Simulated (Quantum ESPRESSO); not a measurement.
# TiAu (P-6m2) in Quantum ESPRESSO: notebook

The runs below take TiAu through phonons, phonon dispersion, with PBEsol, PBE, LDA.

Everything below comes from runs of Quantum ESPRESSO 7.5. Logs are shortened: lines on timing, memory, paths and dates and some standing lists are left out, and cuts for length are marked.

## (1) The structure

It takes space group P-6m2 (No. 187, hexagonal). Conventional cell: a = 2.986 Å, b = 2.986 Å, c = 4.554 Å, α = 90.00°, β = 90.00°, γ = 120.00°. Au (site symmetry -6m2) is surrounded by 6 Ti at 2.86 Å and 6 Au at 2.99 Å. Ti (site symmetry -6m2) is surrounded by 6 Au at 2.86 Å and 6 Ti at 2.99 Å.

Measurements of this composition are mostly on another form, of space group No. 51.

## (2) Phonons, PBEsol

Input file pw.in:

```
&CONTROL
  calculation = 'scf'
  prefix = 'pwscf'
  outdir = './tmp'
  pseudo_dir = './pseudo'
  tprnfor = .true.
  tstress = .true.
  disk_io = 'low'
/
&SYSTEM
  ibrav = 0
  celldm(1) = 8
  nat = 2
  ntyp = 2
  ecutwfc = 45
  ecutrho = 360
  nbnd = 18
  occupations = 'smearing'
  smearing = 'mv'
  degauss = 0.00999582
/
&ELECTRONS
  conv_thr = 4d-10
  electron_maxstep = 120
  mixing_beta = 0.5
/
ATOMIC_SPECIES
Au   196.9666 au_pbesol_v1.uspp.F.UPF
Ti    47.8670 ti_pbesol_v1.4.uspp.F.UPF
CELL_PARAMETERS alat
  0.7054526975717   0.0000000000000   0.0000000000000
 -0.3527263487859   0.6109399572609   0.0000000000000
  0.0000000000000   0.0000000000000   1.0757308483270
ATOMIC_POSITIONS crystal
Au     0.3333333333    0.6666666667    0.5000000000
Ti     0.0000000000    0.0000000000    0.0000000000
K_POINTS automatic
10 10 6 0 0 0
```

Input file relax.in:

```
&CONTROL
  calculation = 'vc-relax'
  prefix = 'pwscf'
  outdir = './tmp'
  pseudo_dir = './pseudo'
  tprnfor = .true.
  tstress = .true.
  disk_io = 'low'
  nstep = 40
  forc_conv_thr = 0.0001
  etot_conv_thr = 1d-06
/
&SYSTEM
  ibrav = 0
  celldm(1) = 8
  nat = 2
  ntyp = 2
  ecutwfc = 45
  ecutrho = 360
  nbnd = 18
  occupations = 'smearing'
  smearing = 'mv'
  degauss = 0.00999582
/
&ELECTRONS
  conv_thr = 4d-10
  electron_maxstep = 120
  mixing_beta = 0.5
/
&IONS
  ion_dynamics = 'bfgs'
/
&CELL
  cell_dynamics = 'bfgs'
  press = 0
  press_conv_thr = 0.2
/
ATOMIC_SPECIES
Au   196.9666 au_pbesol_v1.uspp.F.UPF
Ti    47.8670 ti_pbesol_v1.4.uspp.F.UPF
CELL_PARAMETERS alat
  0.7054526975717   0.0000000000000   0.0000000000000
 -0.3527263487859   0.6109399572609   0.0000000000000
  0.0000000000000   0.0000000000000   1.0757308483270
ATOMIC_POSITIONS crystal
Au     0.3333333333    0.6666666667    0.5000000000
Ti     0.0000000000    0.0000000000    0.0000000000
K_POINTS automatic
10 10 6 0 0 0
```

Input file scf2.in:

```
&CONTROL
  calculation = 'scf'
  prefix = 'pwscf'
  outdir = './tmp'
  pseudo_dir = './pseudo'
  tprnfor = .true.
  tstress = .true.
  disk_io = 'low'
/
&SYSTEM
  ibrav = 0
  celldm(1) = 8
  nat = 2
  ntyp = 2
  ecutwfc = 45
  ecutrho = 360
  nbnd = 18
  occupations = 'smearing'
  smearing = 'mv'
  degauss = 0.00999582
/
&ELECTRONS
  conv_thr = 1d-13
  electron_maxstep = 120
  mixing_beta = 0.5
  startingpot = 'file'
  startingwfc = 'file'
/
ATOMIC_SPECIES
Au   196.9666 au_pbesol_v1.uspp.F.UPF
Ti    47.8670 ti_pbesol_v1.4.uspp.F.UPF
CELL_PARAMETERS alat
  0.6805524314481  -0.0000000000000   0.0000000000000
 -0.3402762157240   0.5893756942413   0.0000000000000
  0.0000000000000   0.0000000000000   1.0821839964259
ATOMIC_POSITIONS crystal
Au     0.3333333333    0.6666666667    0.5000000000
Ti     0.0000000000    0.0000000000    0.0000000000
K_POINTS automatic
10 10 6 0 0 0
```

Input file ph.in:

```
phonons of TiAu
&INPUTPH
  prefix = 'pwscf'
  outdir = './tmp'
  tr2_ph = 1d-18
  fildyn = 'dyn'
  niter_ph = 90
  alpha_mix(1) = 0.4
/
0.0000000000 0.0000000000 0.0000000000
```

Input file dynmat.in:

```
&INPUT
  fildyn = 'dyn'
  asr = 'crystal'
  filout = 'dynmat.disp'
  fileig = 'dynmat.eig'
/
```

Potentials or basis: GBRV 1.5 PBEsol.

On the command line:

```
> OMP_NUM_THREADS=1 pw.x -in pw.in > pw.out
> OMP_NUM_THREADS=1 pw.x -in relax.in > relax.out
> OMP_NUM_THREADS=1 pw.x -in scf2.in > scf2.out
> OMP_NUM_THREADS=1 ph.x -in ph.in > ph.out
> OMP_NUM_THREADS=1 dynmat.x -in dynmat.in > dynmat.out
```

pw.out:

```text
This program is part of the open-source Quantum ESPRESSO suite
     for quantum simulation of materials; please cite
         "P. Giannozzi et al., J. Phys.:Condens. Matter 21 395502 (2009);
         "P. Giannozzi et al., J. Phys.:Condens. Matter 29 465901 (2017);
         "P. Giannozzi et al., J. Chem. Phys. 152 154105 (2020);
     in publications or presentations arising from this work. More details at

     Message from routine setup:
     using ibrav=0 with symmetry is DISCOURAGED, use correct ibrav instead

     G-vector sticks info
     --------------------
     sticks:   dense  smooth     PW     G-vecs:    dense   smooth      PW
     Sum         793     385    121                27315     9637    1701

     Using Slab Decomposition

     bravais-lattice index     =            0
     lattice parameter (alat)  =       8.0000  a.u.
     unit-cell volume          =     237.3778 (a.u.)^3
     number of atoms/cell      =            2
     number of atomic types    =            2
     number of electrons       =        23.00
     number of Kohn-Sham states=           18
     kinetic-energy cutoff     =      45.0000  Ry
     charge density cutoff     =     360.0000  Ry
     scf convergence threshold =      4.0E-10
     mixing beta               =       0.5000
     number of iterations used =            8  plain     mixing
     Exchange-correlation= SLA  PW   PSX  PSC
                           (   1   4  10   8   0   0   0)

     celldm(1)=   8.000000  celldm(2)=   0.000000  celldm(3)=   0.000000
     celldm(4)=   0.000000  celldm(5)=   0.000000  celldm(6)=   0.000000

     crystal axes: (cart. coord. in units of alat)
               a(1) = (   0.705453   0.000000   0.000000 )
               a(2) = (  -0.352726   0.610940   0.000000 )
               a(3) = (   0.000000   0.000000   1.075731 )

     reciprocal axes: (cart. coord. in units 2 pi/alat)
               b(1) = (  1.417529  0.818411 -0.000000 )
               b(2) = (  0.000000  1.636822  0.000000 )
               b(3) = (  0.000000 -0.000000  0.929601 )

     PseudoPot. # 1 for Au read from file:
     au_pbesol_v1.uspp.F.UPF
     Pseudo is Ultrasoft + core correction, Zval = 11.0
     Generated by new atomic code, or converted to UPF format
     Using radial grid of  985 points,  7 beta functions with:
                l(1) =   0
                l(2) =   0
                l(3) =   1
                l(4) =   1
                l(5) =   2
                l(6) =   2
                l(7) =   3
     Q(r) pseudized with  6 coefficients,  rinner =    1.900   1.900   1.900
                                                       1.900   1.900   1.900
                                                       1.900

     PseudoPot. # 2 for Ti read from file:
     ti_pbesol_v1.4.uspp.F.UPF
     Pseudo is Ultrasoft + core correction, Zval = 12.0
     Generated by new atomic code, or converted to UPF format
     Using radial grid of  851 points,  6 beta functions with:
                l(1) =   0
                l(2) =   0
                l(3) =   1
                l(4) =   1
                l(5) =   2
                l(6) =   2
     Q(r) pseudized with  6 coefficients,  rinner =    1.000   1.000   1.000
                                                       1.000   1.000

     atomic species   valence    mass     pseudopotential
     Au               11.00   196.96660     Au( 1.00)
     Ti               12.00    47.86700     Ti( 1.00)

     12 Sym. Ops. (no inversion) found

   Cartesian axes

     site n.     atom                  positions (alat units)
         1        Au     tau(   1) = (  -0.0000000   0.4072933   0.5378654  )
         2        Ti     tau(   2) = (   0.0000000   0.0000000   0.0000000  )

     number of k points=    56  Marzari-Vanderbilt smearing, width (Ry)=  0.0100
                       cart. coord. in units 2pi/alat
        k(    1) = (   0.0000000   0.0000000   0.0000000), wk =   0.0033333
        k(    2) = (   0.0000000   0.0000000   0.1549334), wk =   0.0066667
        k(    3) = (   0.0000000   0.0000000   0.3098669), wk =   0.0066667
        k(    4) = (   0.0000000   0.0000000  -0.4648003), wk =   0.0033333
        k(    5) = (   0.0000000   0.1636822   0.0000000), wk =   0.0200000
        k(    6) = (   0.0000000   0.1636822   0.1549334), wk =   0.0400000
[... 48 lines left out ...]
        k(   55) = (   0.4252588   0.7365699   0.3098669), wk =   0.0400000
        k(   56) = (   0.4252588   0.7365699  -0.4648003), wk =   0.0200000

     Dense  grid:    27315 G-vectors     FFT dimensions: (  36,  36,  54)

     Smooth grid:     9637 G-vectors     FFT dimensions: (  25,  25,  40)

     Check: negative core charge=   -0.000007

     Initial potential from superposition of free atoms

     starting charge      21.9998, renormalised to      23.0000

     negative rho (up, down):  7.300E-04 0.000E+00
     Starting wfcs are   19 randomized atomic wfcs

     Self-consistent Calculation

     iteration #  1     ecut=    45.00 Ry     beta= 0.50
     Davidson diagonalization with overlap
     ethr =  1.00E-02,  avg # of iterations =  4.8

     negative rho (up, down):  1.397E-04 0.000E+00

     total energy              =    -223.31964823 Ry
     estimated scf accuracy    <      16.48914502 Ry

     iteration #  2     ecut=    45.00 Ry     beta= 0.50
     Davidson diagonalization with overlap
     ethr =  1.00E-02,  avg # of iterations =  7.7

     negative rho (up, down):  3.080E-04 0.000E+00

     total energy              =    -232.94615549 Ry
     estimated scf accuracy    <      29.58446241 Ry

     iteration #  3     ecut=    45.00 Ry     beta= 0.50
     Davidson diagonalization with overlap
     ethr =  1.00E-02,  avg # of iterations =  3.9

     negative rho (up, down):  3.677E-04 0.000E+00

     total energy              =    -234.73454518 Ry
     estimated scf accuracy    <       5.73017305 Ry

     iteration #  4     ecut=    45.00 Ry     beta= 0.50
     Davidson diagonalization with overlap
     ethr =  1.00E-02,  avg # of iterations =  2.2
[... 100 lines left out ...]
     negative rho (up, down):  5.328E-04 0.000E+00

     total energy              =    -233.91763080 Ry
     estimated scf accuracy    <       0.00000002 Ry

     iteration # 16     ecut=    45.00 Ry     beta= 0.50
     Davidson diagonalization with overlap
     ethr =  1.06E-10,  avg # of iterations =  2.0

     negative rho (up, down):  5.328E-04 0.000E+00

     total energy              =    -233.91763080 Ry
     estimated scf accuracy    <          8.3E-10 Ry

     iteration # 17     ecut=    45.00 Ry     beta= 0.50
     Davidson diagonalization with overlap
     ethr =  3.63E-12,  avg # of iterations =  3.3

     negative rho (up, down):  5.328E-04 0.000E+00

     End of self-consistent calculation

          k = 0.0000 0.0000 0.0000 (  1183 PWs)   bands (ev):

   -42.6549 -19.1084 -18.7345 -18.7345   5.5383   8.0767   9.4633   9.4633
    10.4052  10.4052  13.2111  14.2397  14.9642  14.9642  16.3477  16.3477
    20.5786  28.0786

          k = 0.0000 0.0000 0.1549 (  1195 PWs)   bands (ev):

   -42.6547 -19.1111 -18.7345 -18.7345   5.7243   8.1763   9.4475   9.4475
    10.3986  10.3986  12.3814  14.1771  15.0174  15.0174  16.3568  16.3568
    21.7513  27.8274

          k = 0.0000 0.0000 0.3099 (  1200 PWs)   bands (ev):

   -42.6545 -19.1165 -18.7346 -18.7346   6.1491   8.5384   9.4192   9.4192
    10.3801  10.3801  10.7914  14.0675  15.1487  15.1487  16.3491  16.3491
    24.3181  27.5559

          k = 0.0000 0.0000-0.4648 (  1206 PWs)   bands (ev):

   -42.6543 -19.1192 -18.7347 -18.7347   6.3928   9.3391   9.4067   9.4067
     9.4297  10.3684  10.3684  14.0134  15.2300  15.2300  16.3289  16.3289
    26.8738  27.0607

          k = 0.0000 0.1637 0.0000 (  1189 PWs)   bands (ev):

   -42.6492 -19.1030 -18.7736 -18.7434   5.8284   8.2038   9.3500   9.6309
    10.1419  10.3486  13.3659  14.1133  14.8245  15.1381  16.3531  16.9062
    20.5642  27.7835
[... 69 lines left out ...]
   -42.6009 -19.0973 -19.0572 -18.8186   7.6583   8.5859   8.9492   9.9017
    10.9339  11.3319  13.5333  13.5562  15.2655  16.3709  16.9751  19.2011
    20.9584  21.5688

          k = 0.0000 0.6547 0.1549 (  1211 PWs)   bands (ev):

   -42.6009 -19.0967 -19.0574 -18.8188   7.6701   8.4570   9.1126   9.9505
    11.0298  11.3274  13.1476  13.9597  15.2792  16.1574  17.0032  18.5652
    19.9976  22.9545

          k = 0.0000 0.6547 0.3099 (  1208 PWs)   bands (ev):

   -42.6009 -19.0955 -19.0579 -18.8192   7.7179   8.2976   9.2716  10.0545
    11.3155  11.3386  12.8106  14.3417  15.3332  15.7849  17.0275  17.1257
    19.9118  23.0833

          k = 0.0000 0.6547-0.4648 (  1198 PWs)   bands (ev):

   -42.6009 -19.0948 -19.0582 -18.8194   7.7646   8.2115   9.3182  10.1103
    11.3077  11.5739  12.6290  14.5916  15.3839  15.6137  16.3711  17.0334
    19.9665  22.8332

          k = 0.0000-0.8184 0.0000 (  1208 PWs)   bands (ev):

   -42.5952 -19.1346 -19.0518 -18.8274   7.6197   8.4457   9.0879   9.8523
    11.5808  11.9245  13.4813  13.7231  14.7811  16.3703  17.2696  18.2949
    21.3369  22.4938

          k = 0.0000-0.8184 0.1549 (  1194 PWs)   bands (ev):

   -42.5952 -19.1340 -19.0517 -18.8276   7.6268   8.3394   9.2070   9.9063
    11.5793  11.9387  13.5269  13.8807  14.8099  16.1375  17.2734  17.9232
    20.4587  22.3195

          k = 0.0000-0.8184 0.3099 (  1214 PWs)   bands (ev):

   -42.5952 -19.1326 -19.0518 -18.8281   7.6597   8.1895   9.3070  10.0211
    11.5751  12.2449  13.2529  14.3910  14.9215  15.7110  17.1257  17.2778
    19.3360  21.9548

          k = 0.0000-0.8184-0.4648 (  1208 PWs)   bands (ev):

   -42.5952 -19.1319 -19.0518 -18.8283   7.6957   8.1094   9.3227  10.0824
    11.5724  12.6569  12.9378  14.6578  14.9515  15.5113  16.7452  17.2792
    18.8315  21.8260

          k = 0.1418 0.2455 0.0000 (  1190 PWs)   bands (ev):

   -42.6389 -19.0933 -18.8410 -18.7625   6.3796   8.4217   9.1521   9.7433
     9.9871  10.2295  13.6356  13.9615  14.6053  15.4912  16.3398  17.8407
    20.5464  26.4147

          k = 0.1418 0.2455 0.1549 (  1201 PWs)   bands (ev):

   -42.6388 -19.0952 -18.8408 -18.7626   6.5522   8.5020   9.1486   9.6967
     9.9678  10.2476  12.7982  14.3143  14.6842  15.5264  16.3066  17.1731
    21.9385  26.5643

          k = 0.1418 0.2455 0.3099 (  1211 PWs)   bands (ev):

   -42.6386 -19.0992 -18.8405 -18.7627   6.9562   8.7379   9.1417   9.5536
     9.9417  10.2693  11.6498  14.4073  14.8925  15.6285  16.1991  16.4873
    24.5183  26.9744

          k = 0.1418 0.2455-0.4648 (  1210 PWs)   bands (ev):

   -42.6386 -19.1012 -18.8403 -18.7628   7.1993   9.0326   9.0846   9.3874
     9.9378  10.2725  11.0711  14.3988  15.0256  15.7230  16.1053  16.2245
    26.7232  27.4274

          k = 0.1418 0.4092 0.0000 (  1208 PWs)   bands (ev):
[... 145 lines left out ...]
   -42.5888 -19.0469 -19.0456 -18.9703   8.6633   8.8849   9.2135   9.2701
     9.4502  13.8651  13.9037  13.9470  15.1947  15.7820  17.1735  18.4070
    19.3690  23.4055

          k = 0.4253 0.7366 0.1549 (  1220 PWs)   bands (ev):

   -42.5888 -19.0466 -19.0454 -18.9702   8.6715   8.9285   9.1723   9.2860
     9.5193  13.6830  13.8563  13.9872  15.2407  15.5056  17.4674  18.6155
    19.5545  22.0866

          k = 0.4253 0.7366 0.3099 (  1233 PWs)   bands (ev):

   -42.5889 -19.0458 -19.0449 -18.9700   8.6560   9.0409   9.1225   9.3735
     9.5895  13.4748  13.6677  14.0127  14.7341  15.8624  17.8384  18.8013
    20.1905  20.8629

          k = 0.4253 0.7366-0.4648 (  1220 PWs)   bands (ev):

   -42.5889 -19.0454 -19.0447 -18.9698   8.6373   9.0787   9.1517   9.4097
     9.6150  13.4565  13.4881  14.0413  14.4568  16.2478  17.6337  19.5344
    19.6206  21.0890

     the Fermi energy is    14.1523 ev

!    total energy              =    -233.91763080 Ry
     estimated scf accuracy    <          1.6E-10 Ry
     smearing contrib. (-TS)   =      -0.00008171 Ry
     internal energy E=F+TS    =    -233.91754909 Ry

     The total energy is F=E-TS. E is the sum of the following terms:
     one-electron contribution =     -31.85642346 Ry
     hartree contribution      =      33.16530079 Ry
     xc contribution           =     -79.75374523 Ry
     ewald contribution        =    -155.47268120 Ry

     convergence has been achieved in  17 iterations

     negative rho (up, down):  5.328E-04 0.000E+00

     Forces acting on atoms (cartesian axes, Ry/au):

     atom    1 type  1   force =    -0.00000000   -0.00000000    0.00000000
     atom    2 type  2   force =     0.00000000    0.00000000    0.00000000

     Total force =     0.000000     Total SCF correction =     0.000000

     Computing stress (Cartesian axis) and pressure

     negative rho (up, down):  5.328E-04 0.000E+00
          total   stress  (Ry/bohr**3)                   (kbar)     P=      -75.53
  -0.00050095  -0.00000000   0.00000000          -73.69       -0.00        0.00
  -0.00000000  -0.00050095   0.00000000           -0.00      -73.69        0.00
   0.00000000   0.00000000  -0.00053849            0.00        0.00      -79.21

=------------------------------------------------------------------------------=
   JOB DONE.
=------------------------------------------------------------------------------=
```

It took 10 min on 1 thread of Arm Neoverse V2, shared host; peak memory 0.23 GiB.

What came out:

| Property | Result |
| --- | --- |
| Free energy | -3182.6655 eV |
| Relaxed volume | 16.47 Å³/atom |
| Relaxed cell | a = 2.881 Å, b = 2.881 Å, c = 4.581 Å, α = 90.00°, β = 90.00°, γ = 120.00° |
| Space group after relaxing (to 0.05 Å) | P-6m2 (No. 187) |
| Pressure after relaxing | 0.0 GPa |
| Band gap on the k mesh | none (metal or under the smearing width) |
| Highest phonon frequency at Γ | 221 cm⁻¹ |

Step by step:
| step | energy change (eV) | largest force (eV/Å) | pressure (GPa) | volume (Å³) |
| --- | --- | --- | --- | --- |
| 1 | 0.0000 | 0.0000 | -7.55 | 35.18 |
| 2 | -0.0436 | 0.0000 | -2.69 | 33.84 |
| 3 | -0.0495 | 0.0000 | 0.33 | 33.13 |
| 4 | -0.0502 | 0.0000 | 0.13 | 33.15 |
| 5 | -0.0512 | 0.0000 | 0.03 | 33.14 |
| 6 | -0.0526 | 0.0000 | -0.01 | 33.10 |
| 7 | -0.0540 | 0.0000 | -0.03 | 33.02 |
| 8 | -0.0545 | 0.0000 | 0.05 | 32.89 |
| 9 | -0.0547 | 0.0000 | -0.01 | 32.94 |
| 10 | -0.0547 | 0.0000 | 0.00 | 32.93 |

Final structure:
```
Au Ti
1.0
     2.88106    0.00000    0.00000
    -1.44053    2.49507    0.00000
     0.00000    0.00000    4.58134
Au Ti
1 1
Direct
  0.33333 0.66667 0.50000
  0.00000 0.00000 0.00000
```

Phonon frequencies in cm⁻¹ (negative: imaginary):
```tsv
q point	frequencies
(0.000, 0.000, 0.000)	-11 -11 -11 131 131 221
```

Optical modes at Γ, degenerate ones joined:
```tsv
cm⁻¹	components	symmetry	active in
131	2	E'	IR and Raman
221	1	A''2	IR
```

Caveat: the mesh is thin for the phonons of a metal. Spin-orbit coupling is left out, which matters for the levels of Au.

(Continued in part 2 of 4.)
